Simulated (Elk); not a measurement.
# Bi2Te3 (Tellurobismuthite) (R-3m) in Elk: a series of runs, part 2 of 3

Elk 11.2.3 (patched build).

## (3) Band structure, LDA

Input file elk.in:

```
tasks
  0
  21

xctype
  3

rgkmax
  8.0

gmaxvr
  14.0

lmaxapw
  10

lmaxo
  10

nrmtscf
  1.5

nempty
  8

epspot
  1e-06

epsengy
  1e-05

maxscl
  120

stype
  3

swidth
  0.001837466

tforce
  .true.

plot1d
  3 80
  0.0 0.0 0.0
  0.5 0.0 0.0
  0.5 0.1770083925 -0.1770083925

sppath
  './'

avec
  4.14416939130 2.39263731357 19.21032587430
  -4.14416939130 2.39263731357 19.21032587430
  0.00000000000 -4.78527462734 19.21032587430

atoms
  2
  'Bi.in'
  2
  0.6000000000 0.6000000000 0.6000000000   0.000 0.000 0.000
  0.4000000000 0.4000000000 0.4000000000   0.000 0.000 0.000
  'Te.in'
  3
  0.7905000000 0.7905000000 0.7905000000   0.000 0.000 0.000
  0.2095000000 0.2095000000 0.2095000000   0.000 0.000 0.000
  0.0000000000 0.0000000000 0.0000000000   0.000 0.000 0.000

ngridk
  7 7 7
```

Input file Bi.in:

```
 'Bi'                                       : spsymb
 'bismuth'                                  : spname
  -83.0000                                  : spzn
   380947.9285                              : spmass
  0.219529E-06    2.8000    49.7254    700    : rminsp, rmt, rmaxsp, nrmt
  24                                        : nstsp
   1   0   1   2.00000  T                   : nsp, lsp, ksp, occsp, spcore
   2   0   1   2.00000  T
   2   1   1   2.00000  T
   2   1   2   4.00000  T
   3   0   1   2.00000  T
   3   1   1   2.00000  T
   3   1   2   4.00000  T
   3   2   2   4.00000  T
   3   2   3   6.00000  T
   4   0   1   2.00000  T
   4   1   1   2.00000  T
   4   1   2   4.00000  T
   4   2   2   4.00000  T
   4   2   3   6.00000  T
   4   3   3   6.00000  T
   4   3   4   8.00000  T
   5   0   1   2.00000  T
   5   1   1   2.00000  T
   5   1   2   4.00000  T
   5   2   2   4.00000  F
   5   2   3   6.00000  F
   6   0   1   2.00000  F
   6   1   1   1.00000  F
   6   1   2   2.00000  F
   1                                        : apword
    0.1500   0  F                           : apwe0, apwdm, apwve
   0                                        : nlx
   5                                        : nlorb
   0   2                                    : lorbl, lorbord
    0.1500   0  F                           : lorbe0, lorbdm, lorbve
    0.1500   1  F
   1   2                                    : lorbl, lorbord
    0.1500   0  F                           : lorbe0, lorbdm, lorbve
    0.1500   1  F
   2   2                                    : lorbl, lorbord
    0.1500   0  F                           : lorbe0, lorbdm, lorbve
    0.1500   1  F
   2   2                                    : lorbl, lorbord
    0.1500   0  F                           : lorbe0, lorbdm, lorbve
   -0.9498   0  T
   0   2                                    : lorbl, lorbord
    0.1500   0  F                           : lorbe0, lorbdm, lorbve
   -0.5393   0  T
```

Input file Te.in:

```
 'Te'                                       : spsymb
 'tellurium'                                : spname
  -52.0000                                  : spzn
   232600.5708                              : spmass
  0.277350E-06    2.6000    40.9670    600    : rminsp, rmt, rmaxsp, nrmt
  17                                        : nstsp
   1   0   1   2.00000  T                   : nsp, lsp, ksp, occsp, spcore
   2   0   1   2.00000  T
   2   1   1   2.00000  T
   2   1   2   4.00000  T
   3   0   1   2.00000  T
   3   1   1   2.00000  T
   3   1   2   4.00000  T
   3   2   2   4.00000  T
   3   2   3   6.00000  T
   4   0   1   2.00000  T
   4   1   1   2.00000  T
   4   1   2   4.00000  T
   4   2   2   4.00000  F
   4   2   3   6.00000  F
   5   0   1   2.00000  F
   5   1   1   2.00000  F
   5   1   2   2.00000  F
   1                                        : apword
    0.1500   0  F                           : apwe0, apwdm, apwve
   0                                        : nlx
   5                                        : nlorb
   0   2                                    : lorbl, lorbord
    0.1500   0  F                           : lorbe0, lorbdm, lorbve
    0.1500   1  F
   1   2                                    : lorbl, lorbord
    0.1500   0  F                           : lorbe0, lorbdm, lorbve
    0.1500   1  F
   2   2                                    : lorbl, lorbord
    0.1500   0  F                           : lorbe0, lorbdm, lorbve
    0.1500   1  F
   2   2                                    : lorbl, lorbord
    0.1500   0  F                           : lorbe0, lorbdm, lorbve
   -1.5022   0  T
   0   2                                    : lorbl, lorbord
    0.1500   0  F                           : lorbe0, lorbdm, lorbve
   -0.5594   0  T
```

Potentials or basis: APW+lo.

On the command line:

```
$ OMP_NUM_THREADS=8 elk
```

INFO.OUT:

```text
┌─────────────────────────┐
│ Elk code version 11.2.3 │
└─────────────────────────┘

All units are atomic (Hartree, Bohr, etc.)

┌─────────────────────────────────────────────────┐
│ Ground-state run starting from atomic densities │
└─────────────────────────────────────────────────┘

Lattice vectors :
   4.144169391       2.392637314       19.21032587
  -4.144169391       2.392637314       19.21032587
   0.000000000      -4.785274627       19.21032587

Reciprocal lattice vectors :
  0.7580753480      0.4376750062      0.1090244443
 -0.7580753480      0.4376750062      0.1090244443
 -0.8116614633E-17 -0.8753500125      0.1090244443

Unit cell volume      :    1142.879263
Brillouin zone volume :   0.2170397360

Muffin-tin inner radius fraction :   0.1000000000E-01

Nuclei treated as point charges

Species : 1 (Bi)
 parameters loaded from : Bi.in
 name : bismuth
 nuclear charge    :   -83.00000000
 electronic charge :    83.00000000
 atomic mass :    380947.9285
 muffin-tin radius :    2.800000000
 number of radial points in muffin-tin :   1049
 inner part over the whole radius :   0.9974849821E-02
 number on inner part of muffin-tin    :    761
 approximate nuclear radius :   0.1052171418E-03
 number of mesh points to nuclear radius :    412
 atomic positions (lattice), magnetic fields (Cartesian) :
  1 :   0.10000000  0.10000000  0.10000000    0.00000000  0.00000000  0.00000000
  2 :  -0.10000000 -0.10000000 -0.10000000    0.00000000  0.00000000  0.00000000

Species : 2 (Te)
 parameters loaded from : Te.in
 name : tellurium
 nuclear charge    :   -52.00000000
 electronic charge :    52.00000000
 atomic mass :    232600.5708
 muffin-tin radius :    2.600000000
 number of radial points in muffin-tin :    897
 inner part over the whole radius :   0.9944717976E-02
 number on inner part of muffin-tin    :    646
 approximate nuclear radius :   0.8944870508E-04
 number of mesh points to nuclear radius :    338
 atomic positions (lattice), magnetic fields (Cartesian) :
  1 :   0.29050000  0.29050000  0.29050000    0.00000000  0.00000000  0.00000000
  2 :  -0.29050000 -0.29050000 -0.29050000    0.00000000  0.00000000  0.00000000
  3 :   0.50000000  0.50000000  0.50000000    0.00000000  0.00000000  0.00000000

Total number of atoms per unit cell :    5
Total muffin-tin volume :    404.7711751
 ratio of muffin-tin to unit cell volume :   0.3541679234

Spin treatment :
 spin-unpolarised

Number of Bravais lattice symmetries :   12
Number of crystal symmetries         :   12
Crystal has inversion symmetry
Real symmetric eigensolver will be used

k-point grid :      7     7     7
k-point offset :    0.000000000       0.000000000       0.000000000
k-point set is reduced with full crystal symmetry group
Total number of k-points :       44

Muffin-tin radius times maximum |G+k| :    8.000000000
 using average radius
Maximum |G+k| for APW functions       :    2.985074627
Maximum (1/2)|G+k|²                   :    4.455335264
Maximum |G| for potential and density :    14.00000000
Constant for pseudocharge density :   10
 order of it for each species :   17  17
 order of it for pair densities of each species (exact exchange by exxq0 0: 21) :   14  12
Radial integration step length :    1

G-vector grid sizes :     90    90    90
Number of G-vectors :    53023

Maximum angular momentum used for
[... 74 lines left out ...]
  species : 2 (Te)
   atom 1                    :    50.02386996     (  0.4147981866E-03)
   atom 2                    :    50.02386996     (  0.4147981866E-03)
   atom 3                    :    50.09475184     (  0.4157046575E-03)
 total in muffin-tins        :    311.9829342
 total calculated charge     :    321.9973470
 total charge                :    322.0000000
 error                       :   0.2653030640E-02

┌─────────────────┐
│ Loop number : 2 │
└─────────────────┘

Energies :
 Fermi                       :     0.78130641486706E-01
 sum of occupied eigenvalues :     -39151.513891927
 electron kinetic            :      71984.802802120
 core electron kinetic       :      71184.265789962
 Coulomb                     :     -134214.82775008
 Coulomb potential           :     -109406.40576785
 nuclear-nuclear             :     -4853.3417626699
 electron-nuclear            :     -149391.85275711
 Madelung                    :     -79511.624866155
 xc potential                :     -1729.9109261980
 exchange                    :     -1253.0844196951
 correlation                 :     -32.462774491581
 electron entropic           :    -0.31994601269369E-05
 total energy                :     -63515.572145346
[... 11 lines left out ...]
 valence                     :    78.00000000
 interstitial                :    10.01814413
 muffin-tins (core leakage)
  species : 1 (Bi)
   atom 1                    :    80.92569519     (  0.7035222595E-03)
   atom 2                    :    80.92569519     (  0.7035222595E-03)
  species : 2 (Te)
   atom 1                    :    50.01841325     (  0.4147653360E-03)
   atom 2                    :    50.01841325     (  0.4147653360E-03)
   atom 3                    :    50.09363900     (  0.4156992266E-03)
 total in muffin-tins        :    311.9818559
 total calculated charge     :    321.9973482
 total charge                :    322.0000000
 error                       :   0.2651767685E-02

RMS change in Kohn-Sham potential (target) :   0.7273884653E-01 (  0.1000000000E-05)
Absolute change in total energy (target)   :   0.1578138829     (  0.1000000000E-04)

[... 14 loops left out; their totals and residuals stand in TOTENERGY.OUT and RMSDVS.OUT ...]

┌──────────────────┐
│ Loop number : 17 │
└──────────────────┘

Energies :
 Fermi                       :     0.19997644259902
 sum of occupied eigenvalues :     -39117.667110915
 electron kinetic            :      71990.393223872
 core electron kinetic       :      71186.461402614
 Coulomb                     :     -134218.73853246
 Coulomb potential           :     -109401.73553884
 nuclear-nuclear             :     -4853.3417626699
 electron-nuclear            :     -149404.46636390
 Madelung                    :     -79517.870763044
 xc potential                :     -1706.3247959467
 exchange                    :     -1253.2145547085
 correlation                 :     -32.464878236012
 electron entropic           :    -0.10582064059628E-04
 total energy                :     -63514.024752119
[... 11 lines left out ...]
 valence                     :    78.00000000
 interstitial                :    10.03828236
 muffin-tins (core leakage)
  species : 1 (Bi)
   atom 1                    :    81.09240686     (  0.6751923561E-03)
   atom 2                    :    81.09240686     (  0.6751923561E-03)
  species : 2 (Te)
   atom 1                    :    49.90676880     (  0.4056504150E-03)
   atom 2                    :    49.90676880     (  0.4056504150E-03)
   atom 3                    :    49.96336633     (  0.4077535878E-03)
 total in muffin-tins        :    311.9617176
 total calculated charge     :    321.9974308
 total charge                :    322.0000000
 error                       :   0.2569232611E-02

RMS change in Kohn-Sham potential (target) :   0.1090750322E-07 (  0.1000000000E-05)
Absolute change in total energy (target)   :   0.1871747372E-05 (  0.1000000000E-04)

Convergence targets achieved

┌──────────────────┐
│ Loop number : 18 │
└──────────────────┘

Energies :
 Fermi                       :     0.19997643469574
 sum of occupied eigenvalues :     -39117.667113725
 electron kinetic            :      71990.393221529
 core electron kinetic       :      71186.461401016
 Coulomb                     :     -134218.73853249
 Coulomb potential           :     -109401.73553966
 nuclear-nuclear             :     -4853.3417626699
 electron-nuclear            :     -149404.46636349
 Madelung                    :     -79517.870762657
 xc potential                :     -1706.3247955900
 exchange                    :     -1253.2145547070
 correlation                 :     -32.464878235864
 electron entropic           :    -0.10582061590756E-04
 total energy                :     -63514.024754485
[... 11 lines left out ...]
 valence                     :    78.00000000
 interstitial                :    10.03828239
 muffin-tins (core leakage)
  species : 1 (Bi)
   atom 1                    :    81.09240684     (  0.6751923505E-03)
   atom 2                    :    81.09240684     (  0.6751923505E-03)
  species : 2 (Te)
   atom 1                    :    49.90676880     (  0.4056504132E-03)
   atom 2                    :    49.90676880     (  0.4056504132E-03)
   atom 3                    :    49.96336633     (  0.4077535879E-03)
 total in muffin-tins        :    311.9617176
 total calculated charge     :    321.9974308
 total charge                :    322.0000000
 error                       :   0.2569232596E-02

┌──────────────────────────────┐
│ Self-consistent loop stopped │
└──────────────────────────────┘

Warning : core states of species 1 leak from the muffin-tin :   0.6751923505E-03

Warning : core states of species 2 leak from the muffin-tin :   0.4077535879E-03

Wrote STATE.OUT

Forces :
 species :    1 (Bi)
  atom :    1
   Hellmann-Feynman          :     0.00000000   -0.00000000    0.17113259
   IBS                       :    -0.00000000    0.00000000   -0.17210468
   total force               :    -0.00000000    0.00000000   -0.00097208
   total magnitude           :     0.00097208
  atom :    2
   Hellmann-Feynman          :    -0.00000000    0.00000000   -0.17113259
   IBS                       :     0.00000000   -0.00000000    0.17210468
   total force               :     0.00000000   -0.00000000    0.00097208
   total magnitude           :     0.00097208
 species :    2 (Te)
  atom :    1
   Hellmann-Feynman          :     0.00000000   -0.00000000    0.48339508
   IBS                       :    -0.00000000    0.00000000   -0.48622055
   total force               :    -0.00000000    0.00000000   -0.00282548
   total magnitude           :     0.00282548
  atom :    2
   Hellmann-Feynman          :    -0.00000000    0.00000000   -0.48339508
   IBS                       :     0.00000000   -0.00000000    0.48622055
   total force               :     0.00000000   -0.00000000    0.00282548
   total magnitude           :     0.00282548
  atom :    3
   Hellmann-Feynman          :     0.00000000    0.00000000    0.00000000
   IBS                       :    -0.00000000    0.00000000    0.00000000
   total force               :     0.00000000    0.00000000    0.00000000
   total magnitude           :     0.00000000
```

Wall time 72 s (8 threads of Intel Xeon 6975P-C (Granite Rapids), shared host); peak memory 0.99 GiB.

What came out:

| Item | Value |
| --- | --- |
| Free energy | -1728304.6596 eV |
| Largest force | 0.145 eV/Å |
| Band gap on the k mesh | 0.20 eV, direct |
| Band gap along the path | 0.20 eV, direct |

Forces in eV/Å, atoms in the order of the input:
```
Bi   0.000  0.000 -0.050
Bi   0.000  0.000  0.050
Te   0.000  0.000 -0.145
Te   0.000  0.000  0.145
Te   0.000  0.000  0.000
```

Levels at the corners of the path, in eV from the valence-band top:
```csv
point,band 35,band 36,band 37,band 38,band 39,band 40,band 41,band 42,band 43,band 44
Γ,-1.69,-1.69,-0.83,-0.83,0.00,0.20,0.63,0.63,1.93,2.08
L,-3.13,-2.89,-2.41,-0.88,-0.50,0.51,1.04,2.72,2.75,3.35
B1,-3.45,-2.56,-1.94,-0.96,-0.77,1.15,1.42,2.49,3.20,4.15
```

Caveat: spin-orbit coupling is left out, which as a rule narrows the gap of such compounds by several tenths of an eV; some core charge leaks from the spheres.

(Continued in part 3 of 3.)
